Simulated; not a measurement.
Notes on SbRu

```
Ru Sb
1.0
     6.00536    0.00000    0.00000
     0.00000    3.72998    0.00000
     0.00000    0.00000    6.62889
Ru Sb
4 4
Direct
  0.00530 0.25000 0.20370
  0.49470 0.75000 0.70370
  0.50530 0.25000 0.29630
  0.99470 0.75000 0.79630
  0.19920 0.25000 0.58080
  0.30080 0.75000 0.08080
  0.69920 0.25000 0.91920
  0.80080 0.75000 0.41920
```

The numbers come from plane-wave PAW DFT: PBE, no spin polarisation, 420 eV, 6×9×5 Γ-centred k points, fermi-dirac occupations (width 0.0162 eV). Nothing was relaxed.

Question: Describe some of the short contacts.

Answer: Ru–Sb at 2.63 Å: least valence density 0.44 e/Å³ and ELF 0.40 there. Ru–Ru at 3.06 Å: least valence density 0.24 e/Å³ and ELF 0.30 there. Both are smooth PAW fields, read partly inside the augmentation spheres.

Question: What happens at the Fermi level?

Answer: It is a metal, with about 8 states/eV a cell as the mean within 0.25 eV of the Fermi level, mostly Ru d (81 %) and Sb p (13 %).

Question: Which element gives electrons and which takes them?

Answer: Bader charges in e: Sb +0.37, Ru -0.37. In the mean Sb gives up most and Ru takes most.

Question: What does the stress say?

Answer: The pressure is 2.0 GPa (compression positive), so with the atoms held at these fractions the cell would first expand. The principal stresses 0.9, 1.7, 3.3 GPa differ, so its shape would change too.

Question: Where is the largest force?

Answer: The largest is on Sb5 (and as large on other atoms): 0.14 eV/Å, components (0.00, 0.00, -0.14). It makes 45° with the line to a nearest neighbour, Ru3 at 2.63 Å, pointing towards it.

Origin: a database entry at a rescaled volume.

Run time: the run behind this (8 atoms in its input) took 82 s on one thread (processor not recorded). The program was a development build.
